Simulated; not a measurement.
Runs of the program on Ge. Symmetry: Cmcm, No. 63, orthorhombic system. Conventional cell: a = 2.976 Å, b = 5.189 Å, c = 4.728 Å, α = 90.00°, β = 90.00°, γ = 90.00°. Ge (site symmetry m2m) is surrounded by 12 Ge at 2.92 to 2.99 Å. This isn't the form of Ge at room conditions, which is diamond.

```tsv
task	level	cell	smearing	gap on the mesh (eV)	pressure (GPa)	relaxed volume (Å³/atom)	largest force (eV/Å)
single point	PBE	as given	gaussian 0.025 eV	none	4.3	-	0.01
relaxation of cell and atoms	RPBE+D3(BJ)	relaxed	fermi-dirac 0.05 eV	none	0.0	(a)	-
single point	PBE	as given	gaussian 0.022 eV	none	4.3	-	0.01
single point	PBE	as given	gaussian 0.019 eV	none	4.3	-	0.01
single point	PBE	as given	gaussian 0.016 eV	none	4.3	-	0.02
single point	PBE	as given	gaussian 0.017 eV	none	4.3	-	0.01
relaxation of cell and atoms	PBEsol+D4	relaxed	fermi-dirac 0.05 eV	none	0.0	17.93	-
single point	PBE	as given	gaussian 0.027 eV	none	4.3	-	0.01
single point	PBE	as given	gaussian 0.023 eV	none	4.3	-	0.01
single point	PBE	as given	gaussian 0.026 eV	none	4.3	-	0.01
relaxation of cell and atoms	PBE+D4	relaxed	fermi-dirac 0.05 eV	none	0.0	18.51	-
single point	PBE	as given	gaussian 0.015 eV	none	4.3	-	0.02
```

Alike in all rows: potentials or basis built-in PAW; no spin polarisation; k mesh 10 × 10 × 6; cutoff (eV) 420.

Problem. Fill in the values left out.

Solution. (a) 15.36.

Caveats: the plane-wave basis is chosen anew once the cell has moved, so the energies of steps on either side of that aren't comparable (some runs); pairwise dispersion overbinds metals, which lowers pressure and volume (some runs); the PAW data sets come from PBE, with cores solved anew for the run's functional, which leaves a small shift of forces and pressure (some runs); the volume moved by over 15 % (some runs).

A k mesh can miss the band edges, and the runs leave out spin-orbit coupling on Ge.

A gap of «none» marks a metal or a gap under the smearing width.

Wall time of the runs with 2 atoms in the input: PBE single point (9 runs), 1.6 to 2.7 s each; RPBE+D3(BJ) cell relaxation, 17 s; PBEsol+D4 cell relaxation, 43 s; PBE+D4 cell relaxation, 54 s. They ran on 2 threads of Arm Neoverse V1 or Arm Neoverse V2. Launch command: `dft run input.yaml --threads 2 --pin off --max-ram 5632MiB --backend cpu --events-out ev --progress --plain --runs-dir out`. The times give a sense of scale, and aren't a controlled comparison. The hosts were shared, so the times are rough. The program was a development build.
